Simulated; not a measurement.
A plane-wave DFT run (scalar-relativistic PAW potentials unless the input names others): input and command.

```yaml
crystal:
  lattice:
    - [4.0010046537, 0.0, 0.0]
    - [-2.0005023269, 3.4649716708, 0.0]
    - [0.0, 0.0, 25.6171215152]
  atoms:
    - { symbol: As, position: [0.0, 0.0, 0.2890382914] }
    - { symbol: Ga, position: [0.3333333333, 0.6666666667, 0.3218114878] }
    - { symbol: As, position: [0.3333333333, 0.6666666667, 0.4208278309] }
    - { symbol: Ga, position: [0.6666666667, 0.3333333333, 0.451180913] }
    - { symbol: As, position: [0.6666666667, 0.3333333333, 0.5495908104] }
    - { symbol: Ga, position: [0.0, 0.0, 0.5799410792] }
    - { symbol: As, position: [0.0, 0.0, 0.679474262] }
    - { symbol: Ga, position: [0.3333333333, 0.6666666667, 0.7081353253] }
basis:
  ecutwfc: 420
kpoints:
  mp_grid: { grid: [9, 9, 1] }
  KSPACING: 60
hamiltonian:
  xc: pbesol
scf:
  occupations: { method: gaussian, width: 0.05 }
  max_iter: 80
output:
  forces: true
  eigenvalues: true
efield:
  axis: 3
  dipole_correction: true
  ramp_width: 0.04
```

```bash
dft run input.yaml --threads 1 --pin off --max-ram 2560MiB --backend cpu --events-out ev --progress --plain --runs-dir out
```

Question: What will the program do with this input?

Answer: The program refuses it, because of a keyword of another program (kpoints.KSPACING: not typed → 60). Without that key it is accepted.

Abridged log:
```
Error: YAML parse error: error: line 19 column 3: unknown field `KSPACING`, expected one of mp_grid, list, band_path, initial_grid, further_shifts
  --> <input>:19:3
   |
17 | kpoints:
18 |   mp_grid: { grid: [9, 9, 1] }
19 |   KSPACING: 60
   |   ^ unknown field `KSPACING`, expected one of mp_grid, list, band_path, initial_grid, further_shifts
20 | hamiltonian:
21 |   xc: pbesol
   |
```